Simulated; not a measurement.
Something may be wrong with this calculation of AsP.

File input.yaml:

```yaml
crystal:
  lattice:
    - [3.48207019, 2.01037416, 6.28574798]
    - [-3.48207019, 2.01037416, 6.28574798]
    - [0.0, -4.02074832, 6.28574798]
  atoms:
    - { symbol: As, position: [0.772523, 0.772523, 0.772523] }
    - { symbol: P, position: [0.227477, 0.227477, 0.227477] }
hamiltonian:
  xc: lda
  pseudopotentials: { kind: paw }
kpoints:
  mp_grid: { grid: [9, 9, 9] }
scf:
  occupations: { method: fermi_dirac, width: 0.05 }
  max_iter: 75
output:
  forces: true
  stress: true
  eigenvalues: true
relax:
  f_tol: 0.01
  max_steps: 40
  cell: { stress_tol: 0.05 }
```

Potentials or basis: built-in PAW.

Command:

```bash
$ dft run input.yaml --threads 2 --pin off --max-ram 5632MiB --backend cpu --events-out ev --progress --plain --runs-dir out
```

Output:

```text
Warning: RAYON_NUM_THREADS=2 ignored (pool sized by the plan → 2); use --threads N
The last accepted step is kept in <dir> (removed where the run ends without a failure and the disk answers)
Engine: dft, x86_64-unknown-linux-gnu
Pseudopotentials: kind: paw
Pseudopotential: As, paw, valence charge 15, recommended cutoff 420 eV (normal), As.paw
Pseudopotential: P, paw, valence charge 5, recommended cutoff 420 eV (normal), P.paw
Functional definition: SPW92
  exchange = slater_x
  correlation = pw_c
Crystal: 2 atoms, lattice volume = 264.011 Å³
Basis set: ecut = 420 eV, 5169 PW (Γ)
[... 44 lines left out ...]
SCF 2 converged in 9 iterations: F = -5490.094099 eV  dr2 = 4.55e-9
relax step   2: F+E_penalty+E_count = -5490.09409890 eV  Δ(F+E_penalty+E_count) = -3.476e-1 eV  max|allowed force component| = 8.037e-1 eV/Å  Δτ_max = 0.0928 Å  P = -2.051 GPa  Ω = 246.528 Å³  energy of the carried Pulay correction = +6.184e-4 eV  (9 SCF iters, dr2 threshold 2.00e-7 eV, accepted)
Crystal: 2 atoms, lattice volume = 228.324 Å³
Basis set: ecut = 420 eV, 4389 PW (Γ)
iter 1 solved again at ethr=2.06e-4 eV; its pass at ethr=3.10e-3 eV (dr2=4.11e-2 eV) is discarded
SCF iter   1: F=—  HF=-5490.699790 eV  |F-HF|=—  |Δ(HF+E_count)|=         —  Δρ=2.53e-3  dr2=4.06e-2  ethr=2.06e-4  ⟨swp⟩=2.0  Hψ=8918  notcnv=0
preconditioner: auto → LDOS  [metal: Δε(μ)=0.010 eV  Ē_g=5.423 eV  σ=0.050 eV  W_gap=0.05  n_scr=20 (ndim 8)  ℏωp=7.8 eV  f_vac=0.452  D(μ)=3.32/eV (n_scr^D=14)  β→1.0]
SCF iter   2: F=—  HF=-5490.709451 eV  |F-HF|=—  |Δ(HF+E_count)|=   9.66e-3  Δρ=6.42e-3  dr2=4.64e-1  ethr=2.03e-4  ⟨swp⟩=2.3  Hψ=1808  notcnv=0  recentre
SCF iter   3: F=—  HF=-5490.699367 eV  |F-HF|=—  |Δ(HF+E_count)|=   1.01e-2  Δρ=2.57e-3  dr2=6.75e-2  ethr=2.03e-4  ⟨swp⟩=1.8  Hψ=1296  notcnv=0
SCF iter   4: F=—  HF=-5490.697929 eV  |F-HF|=—  |Δ(HF+E_count)|=   1.44e-3  Δρ=2.98e-4  dr2=3.24e-4  ethr=2.03e-4  ⟨swp⟩=1.0  Hψ=1190  notcnv=0
SCF iter   5: F=—  HF=-5490.697931 eV  |F-HF|=—  |Δ(HF+E_count)|=   2.17e-6  Δρ=1.52e-4  dr2=2.13e-4  ethr=1.62e-6  ⟨swp⟩=2.0  Hψ=1507  notcnv=0
SCF iter   6: F=—  HF=-5490.697927 eV  |F-HF|=—  |Δ(HF+E_count)|=   4.34e-6  Δρ=2.20e-5  dr2=2.89e-6  ethr=1.07e-6  ⟨swp⟩=1.0  Hψ=1190  notcnv=0
SCF iter   7: F=—  HF=-5490.697915 eV  |F-HF|=—  |Δ(HF+E_count)|=   1.21e-5  Δρ=1.51e-5  dr2=1.95e-6  ethr=1.44e-8  ⟨swp⟩=2.0  Hψ=1760  notcnv=0
```

How did it end, and where is the flaw?

The run was cut off at its time limit. The input holds a flaw that was put in on purpose: a lattice typed in bohr.

The LDA cell relaxation behind this (2 atoms in its input) was stopped at its time limit after 63 s of wall time on 2 threads of AMD EPYC 7R43 (Zen 3), with a peak memory of 0.69 GiB. The host was shared with other jobs. The program was a development build.
